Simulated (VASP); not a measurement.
# AlP (F-43m) in VASP: notebook

The runs below take AlP through G0W0 quasiparticle levels, with PBE.

Program: VASP 6.6.1. These are calculated values, not measurements. Logs are shortened: lines on timing, memory, paths and dates and some standing lists are left out, and cuts for length are marked.

**1. Starting point**

The structure is cubic, space group F-43m (No. 216). The conventional cell has a = 5.451 Å, b = 5.451 Å, c = 5.451 Å, α = 90.00°, β = 90.00°, γ = 90.00°. P (site symmetry -43m) has 4 Al at 2.36 Å as nearest neighbours. Al (site symmetry -43m) has 4 P at 2.36 Å as nearest neighbours.

**2. G0W0 quasiparticle levels, PBE**

Input file POSCAR:

```
AlP
1.0
    0.0000000000      2.7255000000      2.7255000000
    2.7255000000      0.0000000000      2.7255000000
    2.7255000000      2.7255000000      0.0000000000
P Al
1 1
Direct
    0.7500000000      0.7500000000      0.7500000000
    0.0000000000      0.0000000000      0.0000000000
```

Input file INCAR.step1:

```
PREC = Accurate
ENCUT = 450
EDIFF = 1E-8
ISMEAR = 0
SIGMA = 0.01
LREAL = False
LASPH = True
NELM = 60
ALGO = Normal
LWAVE = True
LCHARG = False
GGA = PE
```

Input file INCAR.step2:

```
PREC = Accurate
ENCUT = 450
EDIFF = 1E-8
ISMEAR = 0
SIGMA = 0.01
LREAL = False
LASPH = True
NELM = 1
ALGO = Exact
LWAVE = True
LCHARG = False
GGA = PE
NBANDS = 28
LOPTICS = True
ISTART = 1
```

Input file INCAR.step3:

```
PREC = Accurate
ENCUT = 450
EDIFF = 1E-8
ISMEAR = 0
SIGMA = 0.01
LREAL = False
LASPH = True
ALGO = EVGW0
LWAVE = False
LCHARG = False
GGA = PE
NELMGW = 1
NBANDS = 28
ENCUTGW = 260
NOMEGA = 48
PRECFOCK = Fast
ISTART = 1
NBANDSGW = 12
```

Input file KPOINTS:

```
Automatic mesh
0
Gamma
  3 3 3
```

Potentials or basis: VASP PAW PBE potentials, release 64 (P_GW, Al_GW).

Launch:

```bash
$ cat potpaw_PBE.64/P_GW/POTCAR potpaw_PBE.64/Al_GW/POTCAR > POTCAR
$ cp INCAR.step1 INCAR
$ mpirun -np 1 vasp_std > vasp.out
$ cp INCAR.step2 INCAR
$ mpirun -np 1 vasp_std > vasp.out
$ cp INCAR.step3 INCAR
$ mpirun -np 1 vasp_std > vasp.out
```

OUTCAR:

```text
PREC = Accurate
   ENCUT = 450
   EDIFF = 1E-8
   ISMEAR = 0
   LREAL = False
   LASPH = True
   GGA = PE
   NELMGW = 1
   ENCUTGW = 260
   PRECFOCK = Fast
   ISTART = 1

 Found      4 irreducible k-points:

 Following reciprocal coordinates:
            Coordinates               Weight
  0.000000  0.000000  0.000000      1.000000
  0.333333  0.000000  0.000000      8.000000
  0.333333  0.333333  0.000000      6.000000
 -0.333333  0.333333  0.000000     12.000000
   k-points           NKPTS =      4   k-points in BZ     NKDIM =     27   number of bands    NBANDS=     28
   number of dos      NEDOS =    301   number of ions     NIONS =      2
   total plane-waves  NPLWV =  21952
   dimension x,y,z NGX =    28 NGY =   28 NGZ =   28
   dimension x,y,z NGXF=    56 NGYF=   56 NGZF=   56
   ions per type =               1   1
   NGX,Y,Z   is equivalent  to a cutoff of  12.08, 12.08, 12.08 a.u.
   NGXF,Y,Z  is equivalent  to a cutoff of  24.15, 24.15, 24.15 a.u.
 SYSTEM =  unknown system
   PREC   = accura    normal or accurate (medium, high low for compatibility)
   ISTART =      1    job   : 0-new  1-cont  2-samecut
   ICHARG =      0    charge: 1-file 2-atom 10-const
   ISPIN  =      1    spin polarized calculation?
   LNONCOLLINEAR =      F non collinear calculations
   LSORBIT =      F    spin-orbit coupling
   LASPH  =      T    aspherical Exc in radial PAW
   ENCUT  =  450.0 eV  33.07 Ry    5.75 a.u.   6.67  6.67  6.67*2*pi/ulx,y,z
   NELM   =     60;   NELMIN=  2; NELMDL=  0     # of ELM steps
   EDIFF  = 0.1E-07   stopping-criterion for ELM
   LREAL  =      F    real-space projection
   EDIFFG = 0.1E-06   stopping-criterion for IOM
   NSW    =      0    number of steps for IOM
   IBRION =     -1    ionic relax: 0-MD 1-quasi-New 2-CG
   NFREE  =      0    steps in history (QN), initial steepest desc. (CG)
   ISIF   =      0    stress and relaxation
   ISYM   =      3    0-nonsym 1-usesym 2-fastsym
   POTIM  = 0.5000    time-step for ionic-motion
   TEBEG  =    0.0;   TEEND  =   0.0 temperature during run
   PSTRESS=    0.0 pullay stress
   NELECT =       8.0000    total number of electrons
   NUPDOWN=      -1.0000    fix difference up-down
   EMIN   =  10.00;   EMAX   =-10.00  energy-range for DOS
   EFERMI =   0.00;   METHOD = LEGACY
   ISMEAR =     0;   SIGMA  =   0.01  broadening in eV -4-tet -1-fermi 0-gaus
   EFERMI_NEDOS =   21; number of points for ismear=-14 and -15
   IALGO  =     38    algorithm
   IMIX   =      4    mixing-type and parameters
     AMIX     =   0.40;   BMIX     =  1.00
     AMIX_MAG =   1.60;   BMIX_MAG =  1.00
  volume/ion in A,a.u.               =      20.25       136.63
  Fermi-wavevector in a.u.,A,eV,Ry     =   0.953488  1.801831 12.369596  0.909140
  Thomas-Fermi vector in A             =   2.082148
   LORBIT       =      0    0 simple, 1 ext, 2 COOP (PROOUT), +10 PAW based schemes
   GGA     = PE    functional components
   LHFCALC =     T    Hartree Fock is set to
   PRECFOCK=fast      Normal, Fast or Accurate (Low or Medium for compatibility)
   ENCUT4O =  -1.0   cutoff for four orbital integrals eV
   NKREDX  =     1    reduce k-point grid by
   NKREDY  =     1    reduce k-point grid by
   NKREDZ  =     1    reduce k-point grid by
   AEXX    =    1.0000 exact exchange contribution
   HFSCREEN=    0.0000 screening length (either q_TF or 0.3 A-1)
   HFSCREENC=   0.0000 screening length for correlation (either q_TF or 0.3 A-1)
   ENCUTFOCK=  -1.0 apply spherical cutoff to Coloumb kernel
   IVDW    =     0    specifies the selected vdW correction
   LEPSILON=     F    determine dielectric tensor
   LRPA    =     F    only Hartree local field effects (RPA)
   LRPAFORCE           =     F    calculate RPA forces
   ENCUTGW             = 260.0    cutoff for response function in eV
   ENCUTGWSOFT         = 208.0    soft cutoff for Coulomb kernel in GW response function in eV
   ENCUTLF             =  -1.0    cutoff for local field effects
   NELMGW              =     1    number of iterations in solving QP/BSE equation
   NELMHF              =     1    number of iterations in the inner HF iteration
   NKREDLFX            =     1    NKREDLFY  =   1   NKREDLFZ  =   1
 non-spin polarized calculation
 Gauss-broadening in eV      SIGMA  =   0.01
  energy-cutoff  :      450.00
  volume of cell :       40.49
 maximum number of plane-waves:       893
 NGX is ok and might be reduce to    28
  NGX = 16; NGY = 16; NGZ = 16
   NGX = 13   NGY = 13   NGZ = 13
 maximum number of plane-waves:       389

 QP shifts <psi_nk| G(iteration)W_0 |psi_nk>: iteration 1
 for sc-GW calculations column KS-energies equals QP-energies in previous step
 and V_xc(KS)=  KS-energies - (<T + V_ion + V_H > + <T+V_H+V_ion>^1  + <V_x>^1)

 k-point   1 :       0.0000    0.0000    0.0000
  band No.  KS-energies  QP-energies   sigma(KS)   V_xc(KS)     V^pw_x(r,r')   Z            occupation Imag(sigma)

      1      -7.5325      -7.8340     -11.4662     -11.0661     -18.3884       0.7538       2.0000       1.4318
      2       4.0186       3.8386     -12.2212     -11.9873     -14.4720       0.7697       2.0000       0.0863
      3       4.0186       3.8386     -12.2212     -11.9873     -14.4720       0.7697       2.0000       0.0863
      4       4.0186       3.8386     -12.2212     -11.9873     -14.4720       0.7697       2.0000       0.0863
      5       7.3455       8.0173      -9.2585     -10.1275      -5.2000       0.7730       0.0000      -0.0960
      6       8.5126       9.2506      -8.6778      -9.6479      -4.7204       0.7608       0.0000      -0.1002
      7       8.5126       9.2506      -8.6778      -9.6479      -4.7204       0.7608       0.0000      -0.1002
      8       8.5126       9.2506      -8.6778      -9.6479      -4.7204       0.7608       0.0000      -0.1002
      9      12.7747      13.7279      -8.6935      -9.9378      -4.1382       0.7661       0.0000      -0.1810
     10      12.7747      13.7279      -8.6935      -9.9378      -4.1382       0.7661       0.0000      -0.1810
     11      14.2953      14.6361      -7.2947      -7.7231      -2.1975       0.7957       0.0000      -0.4179
     12      16.2347      16.6701      -7.4127      -7.9861      -2.0547       0.7593       0.0000      -0.6077

 k-point   2 :       0.3333    0.0000    0.0000
  band No.  KS-energies  QP-energies   sigma(KS)   V_xc(KS)     V^pw_x(r,r')   Z            occupation Imag(sigma)

      1      -6.4231      -6.6114     -11.7205     -11.4445     -18.3317       0.6820       2.0000       1.0984
      2      -0.3697      -0.7834     -11.0313     -10.4656     -14.3445       0.7313       2.0000       0.2010
      3       3.3930       3.1600     -12.0122     -11.7084     -14.3647       0.7668       2.0000       0.0872
      4       3.3930       3.1600     -12.0122     -11.7084     -14.3647       0.7668       2.0000       0.0872
      5       7.0417       7.6980      -8.8023      -9.6493      -4.9779       0.7748       0.0000      -0.0852
      6       8.9975       9.7075      -8.5164      -9.4455      -4.4446       0.7641       0.0000      -0.1117
      7       8.9975       9.7075      -8.5164      -9.4455      -4.4446       0.7641       0.0000      -0.1117
      8      11.9581      12.4788      -8.8095      -9.5116      -3.9971       0.7418       0.0000      -0.2377
      9      13.0822      13.8932      -8.6580      -9.7322      -3.9048       0.7550       0.0000      -0.2640
     10      13.0822      13.8932      -8.6580      -9.7322      -3.9048       0.7550       0.0000      -0.2640
     11      14.3335      14.7707      -7.7430      -8.3012      -2.6728       0.7833       0.0000      -0.4018
     12      19.3092      19.9750      -8.2494      -9.1573      -2.4778       0.7334       0.0000      -0.7540

 k-point   3 :       0.3333    0.3333    0.0000
  band No.  KS-energies  QP-energies   sigma(KS)   V_xc(KS)     V^pw_x(r,r')   Z            occupation Imag(sigma)

      1      -6.0259      -6.2145     -11.8548     -11.5766     -18.3027       0.6777       2.0000       0.9921
      2      -0.0355      -0.3919     -11.3906     -10.9059     -14.6450       0.7352       2.0000       0.1891
      3       2.2577       1.9285     -11.5733     -11.1367     -14.1656       0.7540       2.0000       0.1039
      4       2.2577       1.9285     -11.5733     -11.1367     -14.1656       0.7540       2.0000       0.1039
      5       6.1650       6.6125      -8.0311      -8.6047      -4.3766       0.7803       0.0000      -0.0799
      6       7.1497       7.7126      -8.2370      -8.9580      -4.4708       0.7807       0.0000      -0.0847
      7      12.4416      13.2876      -9.2748     -10.4213      -4.4706       0.7378       0.0000      -0.2479
      8      12.4416      13.2876      -9.2748     -10.4213      -4.4706       0.7378       0.0000      -0.2479
      9      13.6936      14.5141      -9.5582     -10.6444      -4.5671       0.7554       0.0000      -0.3089
     10      14.8508      15.8078      -8.8246     -10.1043      -3.8651       0.7479       0.0000      -0.3565
     11      18.3876      19.2426      -8.8024      -9.9633      -2.9702       0.7365       0.0000      -0.7844
     12      18.3876      19.2426      -8.8024      -9.9633      -2.9702       0.7365       0.0000      -0.7844

 k-point   4 :      -0.3333    0.3333    0.0000
  band No.  KS-energies  QP-energies   sigma(KS)   V_xc(KS)     V^pw_x(r,r')   Z            occupation Imag(sigma)

      1      -5.3117      -5.4774     -12.2998     -12.0561     -18.5217       0.6797       2.0000       0.8695
      2      -0.9402      -1.3671     -11.0034     -10.4171     -14.5550       0.7281       2.0000       0.2255
      3       0.4339       0.0052     -10.7336     -10.1583     -13.5865       0.7453       2.0000       0.1507
      4       2.5228       2.2177     -11.6792     -11.2765     -14.1946       0.7576       2.0000       0.0987
      5       6.7839       7.2855      -8.1414      -8.7830      -4.3897       0.7818       0.0000      -0.0841
      6      10.4000      11.1199      -9.1169     -10.0455      -4.9274       0.7753       0.0000      -0.1499
      7      11.5511      12.3147      -8.8062      -9.8324      -4.1493       0.7442       0.0000      -0.2153
      8      11.8214      12.6839      -9.4998     -10.6622      -5.0235       0.7420       0.0000      -0.1914
      9      12.9114      13.7404      -8.7131      -9.8046      -4.0419       0.7594       0.0000      -0.2474
     10      12.9183      13.5353      -8.5017      -9.3301      -3.2712       0.7448       0.0000      -0.3271
     11      19.2473      19.8705      -7.9050      -8.7317      -2.4092       0.7539       0.0000      -0.7360
     12      19.7016      20.2703      -7.9718      -8.7127      -2.3057       0.7675       0.0000      -0.8445
```

It took 28 s on 1 thread of Intel Xeon Platinum 8259CL at 2.50GHz (Skylake/Cascade Lake), shared host; peak memory 0.38 GiB.

These settings aren't checked as converged: the numbers below hold their error.

What came out:

- Band gap on the k mesh, mean-field level: 2.15 eV, indirect (least direct gap 3.33 eV)
- Quasiparticle gap: 2.77 eV
- Least direct quasiparticle gap: 4.18 eV

Caveat: the k mesh is coarse (spacing up to 0.67 Å⁻¹), so the values aren't converged; bands, screening cutoff and mesh are small and nothing is extrapolated, so the quasiparticle values aren't converged; an odd mesh through Γ misses points on the zone boundary, where band edges often lie.

[end of part 1 of 4]
